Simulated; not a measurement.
## CuI under changes of volume

One of the cells (28.515 Å³/atom); the others are scaled copies at fixed shape and fractional positions:

```
I Cu
1.0
     4.31000    0.00000    0.00000
    -2.15500    3.73257    0.00000
     0.00000    0.00000    7.09000
I Cu
2 2
Direct
  0.66667 0.33333 0.88500
  0.33333 0.66667 0.38500
  0.66667 0.33333 0.50000
  0.33333 0.66667 0.00000
```

Measurements of this composition are mostly on another form, of space group No. 216.

* Program: an electronic-structure code
* Functional: PBEsol
* Potentials or basis: all-electron LAPW, scalar-relativistic
* Cutoff: 263 eV (chosen from the basis error)
* Basis error allowed: 0.002 eV/atom
* k mesh: 7 × 7 × 4
* Occupations: fermi-dirac, width 0.05 eV
* Spin: no spin polarisation

```csv
volume (Å³/atom),energy over the lowest point (meV/atom),pressure (GPa),gap on the mesh (eV),largest force (eV/Å)
26.804,0.00,-0.9,1.16,0.199
27.374,?,?,?,?
27.945,12.44,-2.5,1.04,0.148
28.515,22.62,-3.2,0.99,0.126
29.085,35.06,-3.8,0.95,0.105
29.655,49.42,-4.3,0.90,0.086
30.226,65.46,-4.7,0.86,0.069
```

Question: What does the run at 27.374 Å³/atom give?

Answer: Energy over the lowest point 4.76 meV/atom; pressure -1.8 GPa; gap on the mesh 1.10 eV; largest force 0.173 eV/Å.

Worked out: A Birch-Murnaghan fit of order 3 (a polynomial in V^(-2/3)) to the other rows has its minimum at 26.30 Å³/atom, just outside them, with B0 = V·E''(V) = 49 GPa and B' = 5.2 at fixed shape and positions, which overstates the stiffness. It gives 4.75 meV/atom at 27.374 Å³/atom, against the run's 4.76, and -dE/dV = -1.8 GPa, against -1.8. A straight line through the other rows of the gap, of slope -2.48 eV per unit of ln V (its deformation potential), gives 1.10 eV, against the run's 1.10.

Energies are extrapolated to zero smearing.

Caveats: spin-orbit coupling is left out, which moves the levels of the heavy elements.

Timing: 7 timed runs behind this (PBEsol single point; inputs of 4 atoms) took 37 to 39 s of wall time each (median 38 s), on 2 threads of Arm Neoverse V2. Launch command: `dft run input.yaml --threads 2 --pin off --max-ram 6144MiB --backend cpu --events-out ev --progress --plain --runs-dir out`. The hosts were shared, so the times are rough. The program was a development build.
